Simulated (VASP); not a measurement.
Wanted: the native input for a VASP 6.6.1 run.

```
Task                   : band structure
Functional             : PBE
Potentials or basis    : VASP PAW PBE potentials, release 64 (Au_sv_GW, Sr_sv_GW, Si_GW)
Cutoff                 : 600 eV
k mesh                 : 9 × 9 × 9
Occupations            : fermi-dirac, width 0.05 eV
Spin                   : no spin polarisation
Further INCAR settings : ALGO = Normal; EDIFF = 1e-06
```

The system is SrSi3Au.

```
Au Sr Si
1.0
    -2.21381    2.21381    4.95485
     2.21381   -2.21381    4.95485
     2.21381    2.21381   -4.95485
Au Sr Si
1 1 3
Direct
  0.63324 0.63324 0.00000
  0.99907 0.99907 0.00000
  0.75583 0.25583 0.50000
  0.25583 0.75583 0.50000
  0.37854 0.37854 0.00000
```

The cell is a database's computed one.

One way to write it, as run:

POSCAR

```
SrSi3Au
1.0
   -2.2138102000      2.2138102000      4.9548504900
    2.2138102000     -2.2138102000      4.9548504900
    2.2138102000      2.2138102000     -4.9548504900
Au Sr Si
1 1 3
Direct
    0.6332358400      0.6332358400      0.0000000000
    0.9990718900      0.9990718900      0.0000000000
    0.7558273400      0.2558273400      0.5000000000
    0.2558273400      0.7558273400      0.5000000000
    0.3785386000      0.3785386000      0.0000000000
```

INCAR.step1

```
ALGO = Normal
EDIFF = 1E-6
ENCUT = 600
GGA = PE
ISIF = 2
ISMEAR = -1
LASPH = T
LCHARG = T
LMAXMIX = 4
LREAL = F
LWAVE = F
NELM = 100
PREC = Accurate
SIGMA = 0.05
```

KPOINTS.step1

```
k-points
0
Gamma
  9 9 9
```

INCAR.step2

```
ALGO = Normal
EDIFF = 1E-6
ENCUT = 600
GGA = PE
ICHARG = 11
ISIF = 2
ISMEAR = 0
LASPH = T
LCHARG = F
LMAXMIX = 4
LREAL = F
LWAVE = F
NELM = 100
PREC = Accurate
SIGMA = 0.05
```

KPOINTS.step2

```
path GXYSGZS1NPY1Z,XP
10
line-mode
reciprocal
 0.0000000000  0.0000000000  0.0000000000  G
 0.5000000000 -0.5000000000  0.0000000000  X

 0.5000000000 -0.5000000000  0.0000000000  X
 0.5000000000 -0.5000000000  0.0998135871  Y

 0.5000000000 -0.5000000000  0.0998135871  Y
 0.2999067936 -0.2999067936  0.2999067936  S

 0.2999067936 -0.2999067936  0.2999067936  S
 0.0000000000  0.0000000000  0.0000000000  G

 0.0000000000  0.0000000000  0.0000000000  G
 0.5000000000  0.5000000000 -0.5000000000  Z

 0.5000000000  0.5000000000 -0.5000000000  Z
 0.7000932064  0.2999067936 -0.2999067936  S1

 0.7000932064  0.2999067936 -0.2999067936  S1
 0.5000000000  0.0000000000  0.0000000000  N

 0.5000000000  0.0000000000  0.0000000000  N
 0.7500000000 -0.2500000000 -0.2500000000  P

 0.7500000000 -0.2500000000 -0.2500000000  P
 0.9001864129  0.0998135871 -0.5000000000  Y1

 0.9001864129  0.0998135871 -0.5000000000  Y1
 0.5000000000  0.5000000000 -0.5000000000  Z

 0.5000000000 -0.5000000000  0.0000000000  X
 0.7500000000 -0.2500000000 -0.2500000000  P
```

Potentials or basis: VASP PAW PBE potentials, release 64 (Au_sv_GW, Sr_sv_GW, Si_GW).

The run is started by

```bash
$ cat potpaw_PBE.64/Au_sv_GW/POTCAR potpaw_PBE.64/Sr_sv_GW/POTCAR potpaw_PBE.64/Si_GW/POTCAR > POTCAR
$ cp INCAR.step1 INCAR
$ cp KPOINTS.step1 KPOINTS
$ mpirun -np 1 vasp_std > vasp.out
$ cp INCAR.step2 INCAR
$ cp KPOINTS.step2 KPOINTS
$ mpirun -np 1 vasp_std > vasp.out
```

It gave:

| Quantity | Value |
| --- | --- |
| Band gap along the path | none (metal or under the smearing width) |

Caveat: the log is that of the step along the path at fixed density, whose energy, stress, charges and moments have no meaning; spin-orbit coupling is left out, which moves the levels of the heavy elements.

It took 7.8 min on 1 thread of AMD EPYC 9R45 96-Core Processor (Zen 5), with other jobs on the host, peak memory 0.6 GiB.
